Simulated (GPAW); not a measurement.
# In (Im-3m) in GPAW: notebook

Runs on In. Level: PBEsol. Tasks: relaxation of cell and atoms.

Program: GPAW 26.7.0. These are calculated values, not measurements. Logs are shortened: lines on timing, memory, paths and dates and some standing lists are left out, and cuts for length are marked. The log counts tension as positive stress, the text compression.

**1. Starting point**

Symmetry: Im-3m, No. 229, cubic system. The conventional cell has a = 3.765 Å, b = 3.765 Å, c = 3.765 Å, α = 90.00°, β = 90.00°, γ = 90.00°. In (site symmetry m-3m) has 8 In at 3.26 Å as nearest neighbours.

This isn't the form of In at room conditions, which is tetragonal.

**2. Relaxation of cell and atoms, PBEsol, target pressure 20 GPa, at which the enthalpy is minimised**

File run.py:

```python
from ase import Atoms
from ase.filters import FrechetCellFilter
from ase.io import write
from ase.optimize import BFGS
from ase.units import GPa
from gpaw import GPAW, PW, setup_paths

setup_paths.insert(0, '.')

atoms = Atoms(['In'],
              cell=[[-1.88252524, 1.88252524, 1.88252524],
                    [1.88252524, -1.88252524, 1.88252524],
                    [1.88252524, 1.88252524, -1.88252524]],
              scaled_positions=[[0.0, 0.0, 0.0]],
              pbc=True)

calc = GPAW(mode=PW(600),
            xc='PBEsol',
            kpts={'size': (10, 10, 10), 'gamma': True},
            occupations={'name': 'fermi-dirac', 'width': 0.05},
            nbands=14,
            convergence={'density': 1e-05, 'forces': 0.0001},
            maxiter=150,
            txt='gpaw.txt')
atoms.calc = calc
opt = BFGS(FrechetCellFilter(atoms, scalar_pressure=20 * GPa), trajectory='relax.traj', logfile='-')
done = opt.run(fmax=0.02, steps=60)
calc.write('gs.gpw')
write('result.traj', atoms)
print('Converged:', done)
print('Cell:', atoms.cell.cellpar().round(4))
print('Volume:', round(atoms.get_volume(), 4))
print(atoms.get_scaled_positions().round(5))
```

Potentials or basis: PAW data sets generated in the run's folder for this functional, pw.

Launch:

```console
gpaw-setup -f PBEsol In
OMP_NUM_THREADS=1 python run.py
```

gpaw.txt:

```text
__  _  _
 | _ |_)|_||  |
 |__||  | ||/\| - 26.7.0

Input parameters:
  mode=PW(ecut=600.0),
  convergence={'density': 1e-05, 'forces': 0.0001},
  kpts=MonkhorstPack(size=(10, 10, 10), gamma=True),
  maxiter=150,
  nbands=14,
  occupations=Occupations(name='fermi-dirac', width=0.05),
  xc=XC(name='PBEsol')

Diagonalizing LCAO Hamiltonian
Converting LCAO to pw mode

       In

Atoms  # Å, Bohr magnetons
|   | symbol |        x |        y |        z |    initial magnetic moments |
|---|--------|----------|----------|----------|-----------------------------|
| 0 |     In | 0.000000 | 0.000000 | 0.000000 | ( 0.0000,  0.0000,  0.0000) |

Unit cell  # Å
| periodic |         x |         y |         z |  lengths |     angles |
|----------|-----------|-----------|-----------|----------|------------|
|      yes | -1.882525 |  1.882525 |  1.882525 | 3.260629 | 109.471221 |
|      yes |  1.882525 | -1.882525 |  1.882525 | 3.260629 | 109.471221 |
|      yes |  1.882525 |  1.882525 | -1.882525 | 3.260629 | 109.471221 |
[... 199 lines left out ...]
|          2 |        -7.886 |     2.000 |
|          3 |        -7.616 |     2.000 |
|          4 |        -7.616 |     2.000 |
|          5 |        -2.817 |     2.000 |
|          6 |        17.436 |     0.000 |
|          7 |        17.436 |     0.000 |
|          8 |        17.436 |     0.000 |
|          9 |        19.626 |     0.000 |
|         10 |        19.626 |     0.000 |
|         11 |        19.626 |     0.000 |
|         12 |        21.479 |     0.000 |
|         13 |        21.479 |     0.000 |

No gap
No difference between direct/indirect transitions

Stress tensor  # eV/Ang^3
|         x |         y |        z |
|-----------|-----------|----------|
|  0.010355 | -0.000000 | 0.000000 |
| -0.000000 |  0.010355 | 0.000000 |
|  0.000000 |  0.000000 | 0.010355 |

Forces  # eV/Ang
|       x |       y |       z |
|---------|---------|---------|
| 0.00000 | 0.00000 | 0.00000 |  # In   0

Interpolating wave functions to new cell

       In

Atoms  # Å, Bohr magnetons
|   | symbol |        x |        y |        z |    initial magnetic moments |
|---|--------|----------|----------|----------|-----------------------------|
| 0 |     In | 0.000000 | 0.000000 | 0.000000 | ( 0.0000,  0.0000,  0.0000) |
[... 223 lines left out ...]
Stress tensor  # eV/Ang^3
|         x |         y |         z |
|-----------|-----------|-----------|
| -0.041391 |  0.000000 | -0.000000 |
|  0.000000 | -0.041391 | -0.000000 |
| -0.000000 | -0.000000 | -0.041391 |

Forces  # eV/Ang
|        x |        y |       z |
|----------|----------|---------|
| -0.00000 | -0.00000 | 0.00000 |  # In   0

Interpolating wave functions to new cell

       In

Atoms  # Å, Bohr magnetons
|   | symbol |        x |        y |         z |    initial magnetic moments |
|---|--------|----------|----------|-----------|-----------------------------|
| 0 |     In | 0.000000 | 0.000000 | -0.000000 | ( 0.0000,  0.0000,  0.0000) |

Unit cell  # Å
| periodic |         x |         y |         z |  lengths |     angles |
|----------|-----------|-----------|-----------|----------|------------|
|      yes | -1.687487 |  1.687487 |  1.687487 | 2.922813 | 109.471221 |
|      yes |  1.687487 | -1.687487 |  1.687487 | 2.922813 | 109.471221 |
|      yes |  1.687487 |  1.687487 | -1.687487 | 2.922813 | 109.471221 |

Number of symmetries: 48
Symmetry operations  # r_c * U_cc + t_c -> r_c
|    | kind |            matrix            |
|----|------|------------------------------|
|  0 |  σ   |  1, 1, 1,  0, 0,-1,  0,-1, 0 |
|  1 |  C4  |  1, 1, 1,  0, 0,-1, -1, 0, 0 |
|  2 |  C2  |  1, 1, 1,  0,-1, 0,  0, 0,-1 |
|  3 |  S6  |  1, 1, 1,  0,-1, 0, -1, 0, 0 |
|  4 |  S6  |  1, 1, 1, -1, 0, 0,  0, 0,-1 |
|  5 |  C4  |  1, 1, 1, -1, 0, 0,  0,-1, 0 |
|  6 |  E   |  1, 0, 0,  0, 1, 0,  0, 0, 1 |
|  7 |  σ   |  1, 0, 0,  0, 1, 0, -1,-1,-1 |
|  8 |  σ   |  1, 0, 0,  0, 0, 1,  0, 1, 0 |
[... 202 lines left out ...]
Stress tensor  # eV/Ang^3
|         x |         y |         z |
|-----------|-----------|-----------|
| -0.168125 |  0.000000 |  0.000000 |
|  0.000000 | -0.168125 |  0.000000 |
|  0.000000 |  0.000000 | -0.168125 |

Forces  # eV/Ang
|       x |        y |       z |
|---------|----------|---------|
| 0.00000 | -0.00000 | 0.00000 |  # In   0

Interpolating wave functions to new cell

       In

Atoms  # Å, Bohr magnetons
|   | symbol |        x |        y |        z |    initial magnetic moments |
|---|--------|----------|----------|----------|-----------------------------|
| 0 |     In | 0.000000 | 0.000000 | 0.000000 | ( 0.0000,  0.0000,  0.0000) |
[... 222 lines left out ...]
Stress tensor  # eV/Ang^3
|         x |         y |         z |
|-----------|-----------|-----------|
| -0.119628 | -0.000000 | -0.000000 |
| -0.000000 | -0.119628 |  0.000000 |
| -0.000000 |  0.000000 | -0.119628 |

Forces  # eV/Ang
|       x |        y |        z |
|---------|----------|----------|
| 0.00000 | -0.00000 | -0.00000 |  # In   0

Interpolating wave functions to new cell

       In

Atoms  # Å, Bohr magnetons
|   | symbol |        x |        y |        z |    initial magnetic moments |
|---|--------|----------|----------|----------|-----------------------------|
| 0 |     In | 0.000000 | 0.000000 | 0.000000 | ( 0.0000,  0.0000,  0.0000) |
[... 221 lines left out ...]
Stress tensor  # eV/Ang^3
|         x |         y |         z |
|-----------|-----------|-----------|
| -0.124589 |  0.000000 |  0.000000 |
|  0.000000 | -0.124589 | -0.000000 |
|  0.000000 | -0.000000 | -0.124589 |

Forces  # eV/Ang
|       x |       y |       z |
|---------|---------|---------|
| 0.00000 | 0.00000 | 0.00000 |  # In   0

# Writing to gs.gpw (mode='')
```

Run time: 42 s. Hardware: 1 thread of Arm Neoverse V2, shared host; peak memory 0.17 GiB.

What came out:

| Item | Value |
| --- | --- |
| Free energy | -2.9327 eV |
| Relaxed volume | 20.14 Å³/atom |
| Relaxed cell | a = 2.969 Å, b = 2.969 Å, c = 2.969 Å, α = 109.47°, β = 109.47°, γ = 109.47° |
| Space group after relaxing (to 0.05 Å) | Im-3m (No. 229) |
| Energy change on relaxing (the enthalpy is what falls) | +257.5 meV/atom |
| Ionic steps | 5 |
| Pressure after relaxing | 20.0 GPa |
| Band gap on the k mesh | none (metal or under the smearing width) |

Step by step:
```csv
step,energy change (eV),largest force (eV/Å),pressure (GPa),volume (Å³)
1,0.0000,0.0000,-1.66,26.69
2,0.0432,0.0000,6.63,22.86
3,0.3921,0.0000,26.94,19.22
4,0.2428,0.0000,19.17,20.26
5,0.2575,0.0000,19.96,20.14
```

Final structure:
```yaml
crystal:
  lattice:
    - [-1.71400, 1.71400, 1.71400]
    - [1.71400, -1.71400, 1.71400]
    - [1.71400, 1.71400, -1.71400]
  atoms:
    - { symbol: In, position: [0.00000, 0.00000, 0.00000] }
```

Caveat: the real-space grid changes only in steps as the cell moves; the volume moved by over 15 % at a fixed basis, so the end points are rough.

**3. Relaxation of cell and atoms, PBEsol, target pressure 30 GPa, at which the enthalpy is minimised**

run.py: that of step 2 with these lines changed.

```diff
@@ -25,3 +25,3 @@
 atoms.calc = calc
-opt = BFGS(FrechetCellFilter(atoms, scalar_pressure=20 * GPa), trajectory='relax.traj', logfile='-')
+opt = BFGS(FrechetCellFilter(atoms, scalar_pressure=30 * GPa), trajectory='relax.traj', logfile='-')
 done = opt.run(fmax=0.02, steps=60)
```

Potentials or basis: PAW data sets generated in the run's folder for this functional, pw.

Launch:

```console
gpaw-setup -f PBEsol In
OMP_NUM_THREADS=1 python run.py
```

gpaw.txt:

```text
__  _  _
 | _ |_)|_||  |
 |__||  | ||/\| - 26.7.0

Input parameters:
  mode=PW(ecut=600.0),
  convergence={'density': 1e-05, 'forces': 0.0001},
  kpts=MonkhorstPack(size=(10, 10, 10), gamma=True),
  maxiter=150,
  nbands=14,
  occupations=Occupations(name='fermi-dirac', width=0.05),
  xc=XC(name='PBEsol')

Diagonalizing LCAO Hamiltonian
Converting LCAO to pw mode

       In

Atoms  # Å, Bohr magnetons
|   | symbol |        x |        y |        z |    initial magnetic moments |
|---|--------|----------|----------|----------|-----------------------------|
| 0 |     In | 0.000000 | 0.000000 | 0.000000 | ( 0.0000,  0.0000,  0.0000) |
[... 219 lines left out ...]
No gap
No difference between direct/indirect transitions

Stress tensor  # eV/Ang^3
|         x |         y |        z |
|-----------|-----------|----------|
|  0.010355 | -0.000000 | 0.000000 |
| -0.000000 |  0.010355 | 0.000000 |
|  0.000000 |  0.000000 | 0.010355 |

Forces  # eV/Ang
|       x |       y |       z |
|---------|---------|---------|
| 0.00000 | 0.00000 | 0.00000 |  # In   0

Interpolating wave functions to new cell

       In
[... 228 lines left out ...]
Stress tensor  # eV/Ang^3
|         x |         y |         z |
|-----------|-----------|-----------|
| -0.082634 |  0.000000 |  0.000000 |
|  0.000000 | -0.082634 | -0.000000 |
|  0.000000 | -0.000000 | -0.082634 |

Forces  # eV/Ang
|       x |        y |        z |
|---------|----------|----------|
| 0.00000 | -0.00000 | -0.00000 |  # In   0

Interpolating wave functions to new cell

       In

Atoms  # Å, Bohr magnetons
|   | symbol |        x |        y |         z |    initial magnetic moments |
|---|--------|----------|----------|-----------|-----------------------------|
| 0 |     In | 0.000000 | 0.000000 | -0.000000 | ( 0.0000,  0.0000,  0.0000) |

Unit cell  # Å
| periodic |         x |         y |         z |  lengths |     angles |
|----------|-----------|-----------|-----------|----------|------------|
|      yes | -1.652371 |  1.652371 |  1.652371 | 2.861991 | 109.471221 |
|      yes |  1.652371 | -1.652371 |  1.652371 | 2.861991 | 109.471221 |
|      yes |  1.652371 |  1.652371 | -1.652371 | 2.861991 | 109.471221 |
[... 216 lines left out ...]
Stress tensor  # eV/Ang^3
|         x |         y |         z |
|-----------|-----------|-----------|
| -0.241003 | -0.000000 |  0.000000 |
| -0.000000 | -0.241003 | -0.000000 |
|  0.000000 | -0.000000 | -0.241003 |

Forces  # eV/Ang
|        x |        y |       z |
|----------|----------|---------|
| -0.00000 | -0.00000 | 0.00000 |  # In   0

Interpolating wave functions to new cell

       In
[... 227 lines left out ...]
Stress tensor  # eV/Ang^3
|         x |         y |         z |
|-----------|-----------|-----------|
| -0.181659 |  0.000000 | -0.000000 |
|  0.000000 | -0.181659 | -0.000000 |
| -0.000000 | -0.000000 | -0.181659 |

Forces  # eV/Ang
|        x |        y |        z |
|----------|----------|----------|
| -0.00000 | -0.00000 | -0.00000 |  # In   0

Interpolating wave functions to new cell

       In
[... 226 lines left out ...]
Stress tensor  # eV/Ang^3
|         x |         y |         z |
|-----------|-----------|-----------|
| -0.186995 | -0.000000 | -0.000000 |
| -0.000000 | -0.186995 | -0.000000 |
| -0.000000 | -0.000000 | -0.186995 |

Forces  # eV/Ang
|       x |       y |        z |
|---------|---------|----------|
| 0.00000 | 0.00000 | -0.00000 |  # In   0

# Writing to gs.gpw (mode='')
```

stdout:

```text
Step          Energy          fmax
BFGS:    0        1.804855        5.273154
BFGS:    1        0.935119        2.226971
BFGS:    2        0.819609        0.970123
BFGS:    3        0.797850        0.105992
BFGS:    4        0.797646        0.004728
Converged: True
Cell: [  2.9054   2.9054   2.9054 109.4712 109.4712 109.4712]
Volume: 18.8804
[[0. 0. 0.]]
```

It took 41 s on 1 thread of Arm Neoverse V2, shared host; peak memory 0.17 GiB.

What came out:

```yaml
Free_energy: -2.7376 eV
Relaxed_volume: 18.88 Å³/atom
Relaxed_cell: a = 2.905 Å, b = 2.905 Å, c = 2.905 Å, α = 109.47°, β = 109.47°, γ = 109.47°
Space_group_after_relaxing_to_0.05_Å: Im-3m (No. 229)
Energy_change_on_relaxing_the_enthalpy_is_what_falls: +452.8 meV/atom
Ionic_steps: 5
Pressure_after_relaxing: 30.0 GPa
Band_gap_on_the_k_mesh: none (metal or under the smearing width)
```

The path:
| step | energy change (eV) | largest force (eV/Å) | pressure (GPa) | volume (Å³) |
| --- | --- | --- | --- | --- |
| 1 | 0.0000 | 0.0000 | -1.66 | 26.69 |
| 2 | 0.1393 | 0.0000 | 13.24 | 21.29 |
| 3 | 0.6309 | 0.0000 | 38.61 | 18.05 |
| 4 | 0.4355 | 0.0000 | 29.11 | 18.97 |
| 5 | 0.4528 | 0.0000 | 29.96 | 18.88 |

Final structure:
```cif
data_structure
_symmetry_space_group_name_H-M 'P 1'
_symmetry_Int_Tables_number 1
_cell_length_a 2.9054
_cell_length_b 2.9054
_cell_length_c 2.9054
_cell_angle_alpha 109.471
_cell_angle_beta 109.471
_cell_angle_gamma 109.471
_cell_volume 18.88
loop_
_atom_site_label
_atom_site_type_symbol
_atom_site_fract_x
_atom_site_fract_y
_atom_site_fract_z
_atom_site_occupancy
In1 In 0.00000 0.00000 0.00000 1
```

Levels at points of the mesh, in eV from the Fermi level:
| k point | band 3 | band 4 | band 5 | band 6 | band 7 | band 8 | band 9 | band 10 |
| --- | --- | --- | --- | --- | --- | --- | --- | --- |
| (0.00, 0.00, 0.00) | -15.21 | -14.59 | -14.59 | -12.26 | 13.94 | 13.94 | 13.94 | 15.21 |
| (0.50, 0.50, 0.00) | -14.62 | -14.57 | -14.18 | -4.87 | -3.90 | 7.50 | 8.31 | 12.16 |
| (0.50, 0.50, 0.50) | -14.28 | -14.28 | -14.28 | 1.10 | 1.10 | 1.10 | 3.78 | 6.04 |

Caveat: the real-space grid changes only in steps as the cell moves; the volume moved by over 15 % at a fixed basis, so the end points are rough.
